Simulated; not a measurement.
Crystal: InBi.

```
Bi In
1.0
     4.95890    0.00000    0.00000
     0.00000    4.95890    0.00000
     0.00000    0.00000    4.83960
Bi In
2 2
Direct
  0.50000 0.00000 0.60820
  0.00000 0.50000 0.39180
  0.50000 0.50000 0.00000
  0.00000 0.00000 0.00000
```

- Program: an electronic-structure code
- Task: relaxation of cell and atoms
- Functional: PBEsol
- Potentials or basis: built-in PAW
- Cutoff: 420 eV (not typed: the program's choice for these potentials)
- k mesh: 6 × 6 × 6
- Occupations: fermi-dirac, width 0.05 eV
- Spin: no spin polarisation

At the start: volume 29.75 Å³/atom.

Task: Where does the relaxation end?

Result: It ends after 4 steps and the volume is 29.17 Å³/atom (-2.0 %); space group P4/nmm (No. 129, to 0.05 Å).

Step by step:
| step | energy change (eV) | largest force (eV/Å) | volume (Å³) |
| --- | --- | --- | --- |
| 1 | 0.0000 | 0.0237 | 119.01 |
| 2 | -0.0082 | 0.0220 | 116.13 |
| 3 | -0.0085 | 0.0006 | 116.67 |
| 4 | -0.0081 | 0.0006 | 116.67 |

Final structure:
```
Bi In
1.0
     4.91032    0.00000    0.00000
     0.00000    4.91032    0.00000
     0.00000    0.00000    4.83869
Bi In
2 2
Direct
  0.50000 0.00000 0.60435
  0.00000 0.50000 0.39565
  0.50000 0.50000 0.00000
  0.00000 0.00000 0.00000
```

Caveat: the plane-wave basis is chosen anew once the cell has moved, so the energies of steps on either side of that aren't comparable; the PAW data sets come from PBE, with cores solved anew for the run's functional, which leaves a small shift of forces and pressure.

The PBEsol cell relaxation behind this (4 atoms in its input) took 17 s on 2 threads of Arm Neoverse V1, with a peak memory of 0.47 GiB. The command was `dft run input.yaml --threads 2 --pin off --max-ram 5120MiB --backend cpu --events-out ev --progress --plain --runs-dir out`. The host was shared, and the program was a development build.
